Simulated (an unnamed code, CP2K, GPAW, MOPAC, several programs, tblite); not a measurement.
SrMg2Bi2 (P-3m1) from semi-empirical methods to plane-wave DFT

A 5-atom cell of SrMg2Bi2 (P-3m1) from a materials database, relaxed with r2SCAN in the unnamed code, was computed with several methods. It is trigonal, P-3m1 (No. 164); a = 4.817 Å, c = 7.988 Å in the conventional setting, 32.10 Å³ an atom. Around Sr lie 6 Bi at 3.44 Å; around Mg lie 4 Bi at 2.94–2.96 Å; around Bi lie 4 Mg at 2.94–2.96 Å and 3 Sr at 3.44 Å. (Simulation; spin polarisation is off.)

```yaml
crystal:
  lattice:
    - [4.81665, 0.00000, 0.00000]
    - [-2.40832, 4.17134, 0.00000]
    - [0.00000, 0.00000, 7.98813]
  atoms:
    - { symbol: Sr, position: [0.00000, 0.00000, 0.00000] }
    - { symbol: Mg, position: [0.66667, 0.33333, 0.37456] }
    - { symbol: Mg, position: [0.33333, 0.66667, 0.62544] }
    - { symbol: Bi, position: [0.66667, 0.33333, 0.74562] }
    - { symbol: Bi, position: [0.33333, 0.66667, 0.25438] }
```

Gaps and times are for a single point on this cell; volume and bulk modulus come from each method's own relaxation or energy curve at fixed shape, which is too stiff where a cell has free coordinates or axes. Times are rough, from shared hosts (Arm Neoverse N1), and each method has its own mesh and cell size. A dagger marks a closed or tiny gap in a crystal that DFT finds insulating: a failure of the method or a wrong SCF state. A double dagger marks a value from a curve with shape and coordinates held. GFN1-xTB (tblite) and PM6 (MOPAC) and PM7 (MOPAC): levels, charges or heat of formation failed a check of plausibility, so no values are given. PM6 (MOPAC), PM7 (MOPAC), GFN1-xTB (tblite), GFN2-xTB (tblite) treat a cluster of cells at its zone centre, which samples few k points: where these miss a band edge, the gap comes out too large for that reason alone. Gaps from k meshes are read at a limited set of points (mesh, symmetry points, PBE's band edges), so each method's own least gap may be somewhat smaller. xTB and the PM methods were fitted mostly to molecules, and can miss a solid's gap by electronvolts. Minimal bases can be far off for gaps. GLLB-SC's gap includes the derivative discontinuity. d marks a direct gap, i an indirect one (no mark: not told apart), a dash a value that wasn't computed or didn't pass its checks.

| method | kind | gap (eV) | own volume (Å³/atom) | bulk modulus (GPa) | atoms computed | processor time |
| --- | --- | --- | --- | --- | --- | --- |
| GFN1-xTB (tblite) | tight binding | – | – | – | 20 | – |
| GFN2-xTB (tblite) | tight binding | 0.00† | – | – | 20 | – |
| light PBE (260 eV, its own mesh) | light plane-wave | 0.44 d | – | – | 5 | 3.9 s |
| PM6 (MOPAC) | semi-empirical | – | – | – | 20 | – |
| PM7 (MOPAC) | semi-empirical | – | – | – | 20 | – |
| PBE | semilocal | 0.50 d | 32.73 | 34‡ | 5 | 18 s |
| PBE/SZV (CP2K) | small basis | overlap 0.07† | – | – | 5 | – |
| r2SCAN | semilocal | 1.10 d | 32.10 | 38‡ | 5 | 41 s |
| PBE/DZVP (CP2K) | small basis | 0.43 d | – | – | 5 | – |
| GLLB-SC (GPAW) | model potential | 1.42 | – | – | 5 | – |

Against r2SCAN (1.10 eV) and with closed or daggered gaps left aside, the nearest gap at the points sampled is that of GLLB-SC (GPAW) (+0.32 eV) and the farthest that of PBE/DZVP (CP2K) (-0.68 eV). r2SCAN is only a yardstick of convenience: semilocal gaps usually lie below measured ones, which GLLB-SC and hybrids aim to mend.

Spin-orbit coupling is left out; in compounds of Pb, Bi, Tl or Hg it can lower a gap by up to about 1 eV, split its edges or invert the bands.
